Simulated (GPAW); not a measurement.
**FeO (Wuestite) in GPAW: the effect of starting spin order**

The system is FeO (Wuestite).

```
Fe O
1.0
     0.00000    4.31080    4.31080
     2.15540    0.00000    2.15540
     2.15540    2.15540    0.00000
Fe O
2 2
Direct
  0.00000 0.00000 0.00000
  0.50000 0.00000 0.00000
  0.25000 0.50000 0.50000
  0.75000 0.50000 0.50000
```

Alike in all runs:

* Program: GPAW 26.7.0
* Task: single point
* Functional: PBEsol
* Potentials or basis: PAW data sets generated in the run's folder for this functional
* Cutoff: 800 eV
* Basis: pw
* k mesh: 11 × 11 × 11
* Occupations: fermi-dirac, width 0.05 eV

| starting spin order | spin | starting moments | energy over the lowest run (meV/atom) | pressure (GPa) | final net moment (μB) | final largest site moment (μB) |
| --- | --- | --- | --- | --- | --- | --- |
| nm | no spin polarisation | - | ? | ? | ? | ? |
| fm | collinear spin, ferromagnetic start | [3.0, 3.0, 0.0, 0.0] μB | 0.0 | -7.0 | 8.00 | 3.54 |
| fm  larger moments | collinear spin, ferromagnetic start | [4.5, 4.5, 0.0, 0.0] μB | 0.0 | -7.0 | 8.00 | 3.54 |

**Question.** What does the run with starting spin order nm give?

**Answer.** Energy over the lowest run 726.6 meV/atom; pressure -32.6 GPa; final net moment 0.00 μB; final largest site moment 0.00 μB.

Caveats: the pressure on the cell as given is tens of GPa (some runs).

Time and hardware: 3 timed runs behind this (PBEsol single point; inputs of 4 atoms) took 3 to 5.5 min of wall time each, on one thread of AMD EPYC 9R45 (Zen 5). The hosts were shared with other jobs.
